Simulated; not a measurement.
AlCu3: a faulty run and its cure

Someone meant to compute AlCu3 with PBE, plane waves and PAW and wrote this input.

```yaml
crystal:
  lattice:
    - [4.1725144, 0.0, 0.0]
    - [0.0, 5.10701746, 0.0]
    - [0.0, 0.0, 4.51171531]
  atoms:
    - { symbol: Al, position: [0.0, 0.0, 0.66111] }
    - { symbol: Al, position: [0.5, 0.5, 0.33889] }
    - { symbol: Cu, position: [0.0, 0.5, 0.66267495] }
    - { symbol: Cu, position: [0.5, 0.0, 0.33732505] }
    - { symbol: Cu, position: [0.0, 0.25094031, 0.16006468] }
    - { symbol: Cu, position: [0.0, 0.74905969, 0.16006468] }
    - { symbol: Cu, position: [0.5, 0.24905969, 0.83993532] }
    - { symbol: Cu, position: [0.5, 0.75094031, 0.83993532] }
basis:
  ecutwfc: 420
kpoints:
  mp_grid: { grid: [8, 8, 8] }
hamiltonian:
  xc: pbe
scf:
  occupations: { method: gaussian, width: 0.1 }
output:
  forces: true
  stress: true
  eigenvalues: true
magnetization:
  spin_orbit: true
```

Command:

```bash
dft run input.yaml --threads 2 --pin off --max-ram 5120MiB --backend cpu --events-out ev --progress --plain --runs-dir out
```

The program printed:

```text
Error: inconsistent input (magnetization.spin_orbit, magnetization.noncollinear): true requires noncollinear: true — spin–orbit coupling acts on 2-spinor wavefunctions; set both flags
```

**Question.** Name the fault and the cure.

**Answer.** The fault is spin-orbit coupling without non-collinear spin. The coupling acts on two-component spinors. The cure is the spin-orbit key removed, as no coupling was intended (to keep it, non-collinear spin must be switched on).

Fix:

```diff
-magnetization:
-  spin_orbit: true
```

The mended run converges, with a pressure of 5.79 GPa, a largest force of 0.060 eV/Å, no gap.

The mended run took 44 s on 2 threads of AMD EPYC (Zen 3), with other jobs on the host, peak memory 0.83 GiB.